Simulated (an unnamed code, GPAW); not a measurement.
## TaRu: energy against volume and a worked fit

The structure is cubic, space group Pm-3m (No. 221). The conventional cell has a = 3.187 Å, b = 3.187 Å, c = 3.187 Å, α = 90.00°, β = 90.00°, γ = 90.00°. Around Ta (site symmetry m-3m) lie 8 Ru at 2.76 Å. Ru (site symmetry m-3m) is surrounded by 8 Ta at 2.76 Å.

The cell was scaled at fixed shape and fractions and run with GPAW, PAW data sets generated for this functional, cutoff 600 eV; PBEsol, k mesh 8 × 8 × 8 on the cell of 2 atoms, fermi-dirac occupations of 0.05 eV, no spin polarisation, no spin-orbit coupling. Energies are those that the program minimises, any entropy of the smearing included. For a metal such a mesh isn't converged to the digits shown.

```tsv
V (Å³/atom)	energy over the lowest row (meV/atom)
15.2140	5.05
15.5377	0.00
15.8614	?
16.1851	22.61
16.5088	48.01
16.8325	81.53
17.1562	122.29
```

Question: Fit the third-order Birch-Murnaghan form, give V0, B0 and B′, and predict the energy left open.

Answer: With y = (V0/V)^(2/3), E = E0 + (9 V0 B0/16) [(y - 1)³ B′ + (y - 1)² (6 - 4y)]. Least squares through the rows shown give V0 = 15.5146 Å³/atom, E0 = -0.03 meV, B0 = 269.8 GPa (1 eV/Å³ = 160.218 GPa) and B′ = 4.33, with a largest miss of 0.02 meV. At V = 15.8614 the form with these constants gives 6.25 meV; the run gave 6.22 meV an atom. Other set-ups at this level, from all their volumes (Å³/atom, GPa): unnamed code, all-electron LAPW, scalar-relativistic: V0 15.505, B0 271.

The fit places the minimum just below the second volume, so the listed cell, at 16.1851 Å³/atom, is expanded relative to equilibrium for this functional; it probably comes from a different functional or from experiment. The large bulk modulus reflects d-band filling: combining an early and a late 5d/4d metal leaves the band near half filling, with bonding states largely occupied and antibonding ones mostly empty, so a change of volume in either direction is costly. The close all-electron values suggest that the PAW data sets distort this response little.

Predicting the open energy to within 0.03 meV shows that the curve is smooth, but this is interpolation close to the minimum. Only one volume lies on the compressed side, so B′ rests mainly on the expanded branch and is less secure than V0 or B0. Nor does stiffness against uniform scaling imply stability against shear: cubic TaRu is known as a high-temperature phase that transforms martensitically on cooling, a distortion that a fixed-shape scan cannot detect.

Wall-clock times with 2 atoms in the input: PBEsol equation of state in the unnamed code, 2.9 min on one thread of Arm Neoverse V1. The hosts were shared, and the unnamed code was a development build.
